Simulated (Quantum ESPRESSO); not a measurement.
# AlPt (Pm-3m) in Quantum ESPRESSO: notebook, part 2 of 4

Quantum ESPRESSO 7.5. Earlier steps stand in the parts before.

**3. Phonons, PBE**

The input, pw.in:

```
&CONTROL
  calculation = 'scf'
  prefix = 'pwscf'
  outdir = './tmp'
  pseudo_dir = './pseudo'
  tprnfor = .true.
  tstress = .true.
  disk_io = 'low'
/
&SYSTEM
  ibrav = 0
  nat = 2
  ntyp = 2
  ecutwfc = 52
  ecutrho = 312
  nbnd = 12
  occupations = 'smearing'
  smearing = 'mv'
  degauss = 0.01999163
/
&ELECTRONS
  conv_thr = 4d-10
  electron_maxstep = 120
  mixing_beta = 0.5
/
ATOMIC_SPECIES
Pt   195.0840 Pt.GGA_PBE-JTH.UPF
Al    26.9815 Al.GGA_PBE-JTH.UPF
CELL_PARAMETERS angstrom
   3.0915460000    0.0000000000    0.0000000000
   0.0000000000    3.0915460000    0.0000000000
   0.0000000000    0.0000000000    3.0915460000
ATOMIC_POSITIONS crystal
Pt     0.5000000000    0.5000000000    0.5000000000
Al     0.0000000000    0.0000000000    0.0000000000
K_POINTS automatic
9 9 9 0 0 0
```

The input, relax.in:

```
&CONTROL
  calculation = 'vc-relax'
  prefix = 'pwscf'
  outdir = './tmp'
  pseudo_dir = './pseudo'
  tprnfor = .true.
  tstress = .true.
  disk_io = 'low'
  nstep = 40
  forc_conv_thr = 0.0001
  etot_conv_thr = 1d-06
/
&SYSTEM
  ibrav = 0
  nat = 2
  ntyp = 2
  ecutwfc = 52
  ecutrho = 312
  nbnd = 12
  occupations = 'smearing'
  smearing = 'mv'
  degauss = 0.01999163
/
&ELECTRONS
  conv_thr = 4d-10
  electron_maxstep = 120
  mixing_beta = 0.5
/
&IONS
  ion_dynamics = 'bfgs'
/
&CELL
  cell_dynamics = 'bfgs'
  press = 0
  press_conv_thr = 0.2
/
ATOMIC_SPECIES
Pt   195.0840 Pt.GGA_PBE-JTH.UPF
Al    26.9815 Al.GGA_PBE-JTH.UPF
CELL_PARAMETERS angstrom
   3.0915460000    0.0000000000    0.0000000000
   0.0000000000    3.0915460000    0.0000000000
   0.0000000000    0.0000000000    3.0915460000
ATOMIC_POSITIONS crystal
Pt     0.5000000000    0.5000000000    0.5000000000
Al     0.0000000000    0.0000000000    0.0000000000
K_POINTS automatic
9 9 9 0 0 0
```

The input, scf2.in:

```
&CONTROL
  calculation = 'scf'
  prefix = 'pwscf'
  outdir = './tmp'
  pseudo_dir = './pseudo'
  tprnfor = .true.
  tstress = .true.
  disk_io = 'low'
/
&SYSTEM
  ibrav = 0
  nat = 2
  ntyp = 2
  ecutwfc = 52
  ecutrho = 312
  nbnd = 12
  occupations = 'smearing'
  smearing = 'mv'
  degauss = 0.01999163
/
&ELECTRONS
  conv_thr = 1d-13
  electron_maxstep = 120
  mixing_beta = 0.5
  startingpot = 'file'
  startingwfc = 'file'
/
ATOMIC_SPECIES
Pt   195.0840 Pt.GGA_PBE-JTH.UPF
Al    26.9815 Al.GGA_PBE-JTH.UPF
CELL_PARAMETERS angstrom
   3.0883855464    0.0000000000    0.0000000000
   0.0000000000    3.0883855464    0.0000000000
   0.0000000000    0.0000000000    3.0883855464
ATOMIC_POSITIONS crystal
Pt     0.5000000000    0.5000000000    0.5000000000
Al     0.0000000000    0.0000000000    0.0000000000
K_POINTS automatic
9 9 9 0 0 0
```

The input, ph.in:

```
phonons of AlPt
&INPUTPH
  prefix = 'pwscf'
  outdir = './tmp'
  tr2_ph = 1d-18
  fildyn = 'dyn'
  niter_ph = 90
  alpha_mix(1) = 0.4
/
0.0000000000 0.0000000000 0.0000000000
```

The input, dynmat.in:

```
&INPUT
  fildyn = 'dyn'
  asr = 'crystal'
  filout = 'dynmat.disp'
  fileig = 'dynmat.eig'
/
```

Potentials or basis: JTH 2.0 PBE.

Command:

```console
OMP_NUM_THREADS=1 pw.x -in pw.in > pw.out
OMP_NUM_THREADS=1 pw.x -in relax.in > relax.out
OMP_NUM_THREADS=1 pw.x -in scf2.in > scf2.out
OMP_NUM_THREADS=1 ph.x -in ph.in > ph.out
OMP_NUM_THREADS=1 dynmat.x -in dynmat.in > dynmat.out
```

pw.out:

```text
This program is part of the open-source Quantum ESPRESSO suite
     for quantum simulation of materials; please cite
         "P. Giannozzi et al., J. Phys.:Condens. Matter 21 395502 (2009);
         "P. Giannozzi et al., J. Phys.:Condens. Matter 29 465901 (2017);
         "P. Giannozzi et al., J. Chem. Phys. 152 154105 (2020);
     in publications or presentations arising from this work. More details at

     file Pt.GGA_PBE-JTH.UPF: wavefunction(s)  6S 0S 6P 0P 5D 0D renormalized
     file Al.GGA_PBE-JTH.UPF: wavefunction(s)  3S 0S 3P 0P renormalized
     Message from routine setup:
     using ibrav=0 with symmetry is DISCOURAGED, use correct ibrav instead

     G-vector sticks info
     --------------------
     sticks:   dense  smooth     PW     G-vecs:    dense   smooth      PW
     Sum         853     561    177                18613    10059    1743

     Using Slab Decomposition

     bravais-lattice index     =            0
     lattice parameter (alat)  =       5.8422  a.u.
     unit-cell volume          =     199.3994 (a.u.)^3
     number of atoms/cell      =            2
     number of atomic types    =            2
     number of electrons       =        13.00
     number of Kohn-Sham states=           12
     kinetic-energy cutoff     =      52.0000  Ry
     charge density cutoff     =     312.0000  Ry
     scf convergence threshold =      4.0E-10
     mixing beta               =       0.5000
     number of iterations used =            8  plain     mixing
     Exchange-correlation= SLA PW PBX PBC
                           (   1   4   3   4   0   0   0)

     celldm(1)=   5.842175  celldm(2)=   0.000000  celldm(3)=   0.000000
     celldm(4)=   0.000000  celldm(5)=   0.000000  celldm(6)=   0.000000

     crystal axes: (cart. coord. in units of alat)
               a(1) = (   1.000000   0.000000   0.000000 )
               a(2) = (   0.000000   1.000000   0.000000 )
               a(3) = (   0.000000   0.000000   1.000000 )

     reciprocal axes: (cart. coord. in units 2 pi/alat)
               b(1) = (  1.000000  0.000000  0.000000 )
               b(2) = (  0.000000  1.000000  0.000000 )
               b(3) = (  0.000000  0.000000  1.000000 )

     PseudoPot. # 1 for Pt read from file:
     Pt.GGA_PBE-JTH.UPF
     Pseudo is Projector augmented-wave + core cor, Zval = 10.0
     Generated using ATOMPAW code
     Shape of augmentation charge: SINC**2
     Using radial grid of 1126 points,  6 beta functions with:
                l(1) =   0
                l(2) =   0
                l(3) =   1
                l(4) =   1
                l(5) =   2
                l(6) =   2
     Q(r) pseudized with 0 coefficients

     PseudoPot. # 2 for Al read from file:
     Al.GGA_PBE-JTH.UPF
     Pseudo is Projector augmented-wave + core cor, Zval =  3.0
     Generated using ATOMPAW code
     Shape of augmentation charge: SINC**2
     Using radial grid of  982 points,  4 beta functions with:
                l(1) =   0
                l(2) =   0
                l(3) =   1
                l(4) =   1
     Q(r) pseudized with 0 coefficients

     atomic species   valence    mass     pseudopotential
     Pt               10.00   195.08400     Pt( 1.00)
     Al                3.00    26.98150     Al( 1.00)

     48 Sym. Ops., with inversion, found

   Cartesian axes

     site n.     atom                  positions (alat units)
         1        Pt     tau(   1) = (   0.5000000   0.5000000   0.5000000  )
         2        Al     tau(   2) = (   0.0000000   0.0000000   0.0000000  )

     number of k points=    35  Marzari-Vanderbilt smearing, width (Ry)=  0.0200
                       cart. coord. in units 2pi/alat
        k(    1) = (   0.0000000   0.0000000   0.0000000), wk =   0.0027435
        k(    2) = (   0.0000000   0.0000000   0.1111111), wk =   0.0164609
        k(    3) = (   0.0000000   0.0000000   0.2222222), wk =   0.0164609
        k(    4) = (   0.0000000   0.0000000   0.3333333), wk =   0.0164609
        k(    5) = (   0.0000000   0.0000000   0.4444444), wk =   0.0164609
        k(    6) = (   0.0000000   0.1111111   0.1111111), wk =   0.0329218
[... 27 lines left out ...]
        k(   34) = (   0.3333333   0.4444444   0.4444444), wk =   0.0658436
        k(   35) = (   0.4444444   0.4444444   0.4444444), wk =   0.0219479

     Dense  grid:    18613 G-vectors     FFT dimensions: (  36,  36,  36)

     Smooth grid:    10059 G-vectors     FFT dimensions: (  27,  27,  27)

     Initial potential from superposition of free atoms

     starting charge      12.9975, renormalised to      13.0000

     negative rho (up, down):  7.868E-04 0.000E+00
     Starting wfcs are   26 randomized atomic wfcs

     Self-consistent Calculation

     iteration #  1     ecut=    52.00 Ry     beta= 0.50
     Davidson diagonalization with overlap
     ethr =  1.00E-02,  avg # of iterations =  4.4

     Threshold (ethr) on eigenvalues was too large:
     Diagonalizing with lowered threshold

     Davidson diagonalization with overlap
     ethr =  7.79E-04,  avg # of iterations =  2.8

     negative rho (up, down):  5.652E-04 0.000E+00
[... 94 lines left out ...]
     iteration # 12     ecut=    52.00 Ry     beta= 0.50
     Davidson diagonalization with overlap
     ethr =  3.60E-11,  avg # of iterations =  3.5

     negative rho (up, down):  3.127E-04 0.000E+00

     End of self-consistent calculation

          k = 0.0000 0.0000 0.0000 (  1237 PWs)   bands (ev):

     2.5177   8.4900   8.4900  11.4324  11.4324  11.4324  17.9658  17.9658
    17.9658  23.0920  23.0920  23.6287
[... 168 lines left out ...]
     7.5622   7.7494   7.7494  12.4177  12.4177  14.4674  15.0301  16.0992
    16.0992  19.3765  20.2495  20.2495

     the Fermi energy is    14.0483 ev

!    total energy              =    -786.94118238 Ry
     total all-electron energy =      -786.941182 Ry
     estimated scf accuracy    <          3.8E-12 Ry
     smearing contrib. (-TS)   =      -0.00006180 Ry
     internal energy E=F+TS    =    -786.94112058 Ry

     The total energy is F=E-TS. E is the sum of the following terms:
     one-electron contribution =      11.79100330 Ry
     hartree contribution      =       8.34307105 Ry
     xc contribution           =     -12.15043796 Ry
     ewald contribution        =     -61.17269145 Ry
     one-center paw contrib.   =    -733.75206552 Ry

     convergence has been achieved in  12 iterations

     negative rho (up, down):  3.127E-04 0.000E+00

     Forces acting on atoms (cartesian axes, Ry/au):

     atom    1 type  1   force =     0.00000000    0.00000000    0.00000000
     atom    2 type  2   force =     0.00000000    0.00000000    0.00000000

     Total force =     0.000000     Total SCF correction =     0.000000

     Computing stress (Cartesian axis) and pressure

     negative rho (up, down):  3.127E-04 0.000E+00
          total   stress  (Ry/bohr**3)                   (kbar)     P=       -5.64
  -0.00003835   0.00000000   0.00000000           -5.64        0.00        0.00
   0.00000000  -0.00003835   0.00000000            0.00       -5.64        0.00
   0.00000000   0.00000000  -0.00003835            0.00        0.00       -5.64

=------------------------------------------------------------------------------=
   JOB DONE.
=------------------------------------------------------------------------------=
```

relax.out:

```text
This program is part of the open-source Quantum ESPRESSO suite
     for quantum simulation of materials; please cite
         "P. Giannozzi et al., J. Phys.:Condens. Matter 21 395502 (2009);
         "P. Giannozzi et al., J. Phys.:Condens. Matter 29 465901 (2017);
         "P. Giannozzi et al., J. Chem. Phys. 152 154105 (2020);
[... 1559 lines left out ...]
   0.00000000   0.00000020   0.00000000            0.00        0.03        0.00
   0.00000000   0.00000000   0.00000020            0.00        0.00        0.03

=------------------------------------------------------------------------------=
   JOB DONE.
=------------------------------------------------------------------------------=
```

It took 3.9 min on 1 thread of Arm Neoverse V1, shared host; peak memory 0.12 GiB.

Results:

| Quantity | Value |
| --- | --- |
| Free energy | -10706.8804 eV |
| Relaxed volume | 14.73 Å³/atom |
| Relaxed cell | a = 3.088 Å, b = 3.088 Å, c = 3.088 Å, α = 90.00°, β = 90.00°, γ = 90.00° |
| Space group after relaxing (to 0.05 Å) | Pm-3m (No. 221) |
| Pressure after relaxing | 0.0 GPa |
| Band gap on the k mesh | none (metal or under the smearing width) |
| Highest phonon frequency at Γ | 212 cm⁻¹ |

Step by step:
```tsv
step	energy change (eV)	largest force (eV/Å)	pressure (GPa)	volume (Å³)
1	0.0000	0.0000	-0.56	29.55
2	-0.0002	0.0000	-0.04	29.46
3	-0.0002	0.0000	0.00	29.46
```

Final structure:
```
CELL_PARAMETERS angstrom
3.08839 0.00000 0.00000
0.00000 3.08839 0.00000
0.00000 0.00000 3.08839
ATOMIC_POSITIONS crystal
Pt 0.50000 0.50000 0.50000
Al 0.00000 0.00000 0.00000
```

Levels at points of the mesh, in eV from the Fermi level:
```tsv
k point	band 2	band 3	band 4	band 5	band 6	band 7	band 8	band 9	band 10	band 11
(0.00, 0.00, 0.00)	-5.58	-5.58	-2.63	-2.63	-2.63	3.92	3.92	3.92	9.05	9.05
```

Phonon frequencies in cm⁻¹ (negative: imaginary):
```tsv
q point	frequencies
(0.000, 0.000, 0.000)	1 1 1 212 212 212
```

Optical modes at Γ, degenerate ones joined:
```csv
cm⁻¹,components,symmetry,active in
212,3,T1u,IR
```

Caveat: the mesh is thin for the phonons of a metal.

(Part 2 of 4 ends here.)
